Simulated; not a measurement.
A first try at a comparison of functionals at one structure of Na3Hg, space group R-3m, using the Python package of the program (0.2.0).

Run as a notebook:

**Cell 1**
```python
import dft as az
```

**Cell 2**
```python
cell = (
    az.Lattice.of((2.687919, 1.551871, 4.400864), (-2.687919, 1.551871, 4.400864), (0.0, -3.103741, 4.400864))
    .atom("Na", (0.5, 0.5, 0.5))
    .atom("Na", (0.250366, 0.250366, 0.250366))
    .atom("Na", (0.749634, 0.749634, 0.749634))
    .atom("Hg", (0.611611, 0.388389, 0.5))
)

job = (
    cell.calculation()
    .kpoints(5, 5, 5)
    .occupations("Marzari-Vanderbilt", width=0.05)
    .basis(18 * az.Ha)
    .scf(max_iterations=65)
    .stress()
)

rows = []
for value in ["lda", "pbesol", "blyp"]:
    r = job.functional(value).run(threads=1).report
    rows.append((value, r["free_energy_ev"] / len(r["lattice"]["sites"]), r["n_iterations"], sum(r["stress_gpa"][i][i] for i in range(3)) / 3, r["n_kpoints"]))
```
Output:
```text
Traceback (most recent call last):
  File "<cell 2>", line 20, in <module>
    r = job.functional(value).run(threads=1).report
        ~~~~~~~~~~~~~~~~~~~~~~~~~^^^^^^^^^^^
  ...
dft.NonConvergedError: refused after 13 iterations: one_centre_occupation = 8.80e0 (threshold 2.00e0); read on the Na atom at site 0 (counted from 0), in its partial waves of l = 1. The loop had accepted its state. The figure is how many electrons the atom's PAW partial-wave expansion lays in one spin orbital inside its sphere. Of a state that the partial waves describe, at an atom whose sphere does not reach far into another's, it is at most what a level can hold: about one, and more with the corrected tetrahedra; the threshold leaves room over one. Most likely the run has filled a ghost state, a level that the dataset's projectors bind and the atom lacks (a dataset that is sound under one functional can have one under another), or spheres, of atoms or of an atom and its images, overlap so deeply that the expansion counts electrons twice. The SCF's residuals do not see that, and the energy, the forces and the levels can be wrong by many eV: no result is given. To try: another dataset for the element (`hamiltonian.pseudopotentials`: `source: dft` if the run read another table, another `kind`, or another file under `paw`); where atoms stand so close that spheres overlap [...]
```

Why does it end like this?

The fault: two atoms almost overlap. Mended:

```diff
--- before
+++ after
@@
     .atom("Na", (0.749634, 0.749634, 0.749634))
-    .atom("Hg", (0.611611, 0.388389, 0.5))
+    .atom("Hg", (0.0, 0.0, 0.0))
 )
```

Notebook, run cell by cell (the value of a cell's last expression is shown):

(earlier cells as before)

**Cell 2**
```python
cell = (
    az.Lattice.of((2.687919, 1.551871, 4.400864), (-2.687919, 1.551871, 4.400864), (0.0, -3.103741, 4.400864))
    .atom("Na", (0.5, 0.5, 0.5))
    .atom("Na", (0.250366, 0.250366, 0.250366))
    .atom("Na", (0.749634, 0.749634, 0.749634))
    .atom("Hg", (0.0, 0.0, 0.0))
)

job = (
    cell.calculation()
    .kpoints(5, 5, 5)
    .occupations("Marzari-Vanderbilt", width=0.05)
    .basis(18 * az.Ha)
    .scf(max_iterations=65)
    .stress()
)

rows = []
for value in ["lda", "pbesol", "blyp"]:
    r = job.functional(value).run(threads=1).report
    rows.append((value, r["free_energy_ev"] / len(r["lattice"]["sites"]), r["n_iterations"], sum(r["stress_gpa"][i][i] for i in range(3)) / 3, r["n_kpoints"]))
```

**Cell 3**
```python
print("  functional   F/atom (eV)    iterations       P (GPa)      k-points")
for row in rows:
    print(f"{str(row[0]):>12s}  {row[1]:12.5f}  {row[2]:12d}  {row[3]:12.3f}  {row[4]:12d}")
```
Output:
```text
  functional   F/atom (eV)    iterations       P (GPa)      k-points
         lda   -4480.69704             6        -1.245            19
      pbesol   -4524.02653             6        -0.027            19
        blyp   -4577.44781             6         1.209            19
```

BLYP can be off by several per cent in the lattices of metals, and by several GPa in the pressure at a fixed cell. For a metal this k-point mesh is coarse: on a finer one energies can move by several to tens of meV an atom and pressures by half a GPa or more, differences at one mesh by less. Within a few hundredths of an angstrom the cell has the higher group Fm-3m; the lower one is a small distortion. Pressure is positive in compression. Spin-orbit coupling, which matters for elements this heavy, is left out. The structure comes from a database of computed cells and needn't be a stable or known phase. Total energies of different functionals can't be compared; pressures, moments and gaps at this one structure can. The whole script took 11 s on 1 thread of Arm Neoverse V1 (shared host), peak memory 0.45 GiB.
